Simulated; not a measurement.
Computed properties of CrB2

```
Cr B
1.0
     2.97000    0.00000    0.00000
    -1.48500    2.57210    0.00000
     0.00000    0.00000    3.07000
Cr B
1 2
Cartesian
  0.0000 0.0000 0.0000
  0.0000 1.7147 1.5350
  1.4850 0.8574 1.5350
```

Atom numbers follow the list: Cr1, B2, B3.

The geometry is COD entry 1510641, unchecked; take it as a test cell.

Other magnetic orders may lie lower; this is the state that the run reached.

All numbers are computed: DFT, PBE, all-electron LAPW, scalar-relativistic; DFT, PBE, PAW with the program's default frozen-core files, scalar-relativistic.

For LAPW: a Γ-centred 14×14×12 k mesh, Fermi–Dirac smearing of 0.05 eV, basis error target 1 meV/atom, spin-polarised from start moments Cr1 3 μB. PAW takes a cutoff of 420 eV at this cell. The runs share mesh, smearing and spin set-up. Values come from LAPW unless marked.

```json
{"Stress xx, yy, zz (compression positive)": "-3.58, -3.58, -6.41 GPa", "Volume per atom": "52.8 bohr³"}
```

**Question.** Predict this quantity. Density of states at the Fermi level (0.2 eV bin).

**Answer.** 2.42 states/eV per cell.

**Question.** Predict this quantity. Moment of the cell.

**Answer.** 1.21 μB.

**Question.** Predict this quantity. Pressure at this cell.

**Answer.** -4.52 GPa.

**Question.** Predict this quantity. Band gap.

**Answer.** none: bands cross the Fermi level, a metal.

**Question.** Give the computed value. Moments in the spheres.

**Answer.** Cr1 1.22, B2 -0.01 μB.

**Question.** Bader charges (from the PAW run): what does the calculation give?

**Answer.** Cr1 +1.04, B2 -0.52 e.

**Question.** Löwdin charges (with 0.03 e of the cell spilling out of the atomic basis, so their sizes and signs hang on that basis): what does the calculation give?

**Answer.** Cr1 0.69, B2 -0.33 e.

Of two timed runs behind this (inputs of 3 atoms), the shorter needed 28 s of wall time and the longer 64 s, on one thread of Arm Neoverse V2. Launch command: `dft run input.yaml --threads 1 --pin off --max-ram 6144MiB --backend cpu --events-out ev --progress --plain --runs-dir out`. The hosts were shared, so the times are rough. The program was a development build.
